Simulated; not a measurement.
CsCl: strain energy, fitted

CsCl, Fm-3m, a = 6.898 Å. This isn't the usual stable structure of the compound. The program: PBEsol, PAW, 420 eV, Γ-centred 6×6×4 mesh on 4 atoms, Gaussian smearing 0.02 eV; no spin polarisation. Series: shear of c along a, cell held, atoms fixed by symmetry; x is the strain in per cent (engineering shear). The axes a, b, c are those of the computed cell (4.878, 4.878, 6.898 Å), along [1 1 0], [-1 1 0], [0 0 1] of the cell named above. y is the free energy over the unstrained cell, V0 = 41.031 Å³/atom. Symmetry makes y even in x.

```
x (%) y (meV/atom)
  0.0          0.00
  2.0          0.19
  4.0          0.77
  6.0          1.73
  8.0          3.08
 12.0             ?
```

Fit y = c2 x² + c4 x⁴ to the other rows, turn c2 into a modulus, and predict the missing energy.

Least squares on the rows shown. y = 0.04801 x² + 1.825×10⁻⁶ x⁴. In eV per unit strain² c2 is 0.4801; this is the shear stiffness (E = ½ C V0 γ²): 2 × 0.4801 × 160.2 / (41.031) = 3.7 GPa. At x = 12.0 the fit asked for gives 6.95 meV/atom. The run gave 6.98 meV/atom, so the fit is 0.03 meV/atom too low, a small miss on the scale of the series. The form still works here, 50 % of the fitted range beyond its end.

Time and hardware: 12 of the runs behind this (inputs of 4 atoms) took 3.6 to 22 s of wall time each (median 10 s), on one thread (processor not recorded). The program was a development build.
